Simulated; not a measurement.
## Ir₂P: strain energy, fitted

Ir₂P, Fm-3m, a = 5.548 Å. The structure is a COD entry; whether it is the stable form wasn't checked. The program: r2SCAN, PAW, 500 eV, Γ-centred 10×10×6 mesh on 6 atoms, Gaussian smearing 0.10 eV; no spin polarisation. Series: strain along c alone, the other axes held, atoms fixed by symmetry; x is the strain in per cent. The axes a, b, c are those of the computed cell (3.923, 3.923, 5.548 Å), along [1 1 0], [-1 1 0], [0 0 1] of the cell named above. y is the free energy over the unstrained cell, V0 = 14.228 Å³/atom.

```
x (%) y (meV/atom)
 -4.5             ?
 -3.0         26.36
 -1.5          5.97
  0.0          0.00
  1.5          6.47
  3.0         23.68
  4.5         50.17
```

**Question.** Fit y = c2 x² + c3 x³ to the other rows, turn c2 into a modulus, and predict the missing energy.

**Answer.** Least squares on the rows shown. y = 2.7561 x² − 0.059756 x³. In eV per unit strain² c2 is 27.56; this is C33 with relaxed ions (E = ½ C33 V0 ε²): 2 × 27.56 × 160.2 / (14.228) = 621 GPa. The unstrained cell keeps some stress along the strain, worth a slope of 0.37 meV/atom per %, which the form leaves out. At x = -4.5 the fit asked for gives 61.26 meV/atom. The run gave 63.41 meV/atom, so the fit is 2.15 meV/atom too low, 3.4 % of the span of the series, against an rms of 0.37 meV/atom on the fitted rows. The row lies outside the fitted range. With a term in x⁴ added, a fit to the same known rows predicts 59.07 meV/atom, further off still.

Spin–orbit coupling is left out, which can shift energies with elements as heavy as these.

Timing: 7 of the runs behind this (r2SCAN single point; inputs of 6 atoms) took 17 to 55 s of wall time each (median 38 s), on one thread of Arm Neoverse V1 or Intel Xeon 6975P-C (Granite Rapids). Launch command: `dft run input.yaml --threads 1 --pin off --max-ram 2560MiB --backend cpu --events-out ev --progress --plain --runs-dir out`. The hosts were shared, and the program was a development build.
